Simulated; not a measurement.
Wanted: the native input for a run.

```
Task                : single point
Functional          : PBE0
Potentials or basis : all-electron PAW datasets made for the crystal
Cutoff              : 290 eV (chosen from the basis error)
k mesh              : 6 × 6 × 6
Occupations         : fermi-dirac, width 0.05 eV
Spin                : no spin polarisation
```

The system is HgS.

```
Hg S
1.0
     0.00000    2.92585    2.92585
     2.92585    0.00000    2.92585
     2.92585    2.92585    0.00000
Hg S
1 1
Cartesian
  0.0000 0.0000 0.0000
  4.3888 4.3888 4.3888
```

Measurements of this composition are mostly on another form, of space group No. 152.

These files were run (other wordings do the same):

input.yaml

```yaml
crystal:
  lattice:
    - [0.0, 2.92585, 2.92585]
    - [2.92585, 0.0, 2.92585]
    - [2.92585, 2.92585, 0.0]
  atoms:
    - { symbol: Hg, position: [0.0, 0.0, 0.0] }
    - { symbol: S, position: [0.75, 0.75, 0.75] }
kpoints:
  mp_grid: { grid: [6, 6, 6] }
scf:
  occupations: { method: fermi_dirac, width: 0.05 }
hamiltonian:
  xc: pbe0
  pseudopotentials: { kind: all_electron, datasets: crystal }
output:
  forces: true
  stress: true
```

Potentials or basis: all-electron PAW datasets made for the crystal.

Launch:

```sh
$ dft run input.yaml --threads 2 --pin off --max-ram 8192MiB --backend cpu --events-out ev --progress --plain --runs-dir out
```

It gave:

* Pressure: 2.3 GPa
* Band gap on the k mesh: 1.03 eV, direct

Caveat: the program warned that the printed levels may be off, so bands, gaps and densities of states are rough; spin-orbit coupling is left out, which moves the levels of the heavy elements.

Wall time 6.4 min on 2 threads of Intel(R) Xeon(R) Processor @ 2.50GHz (Skylake/Cascade Lake), with other jobs on the host, peak memory 1.1 GiB.
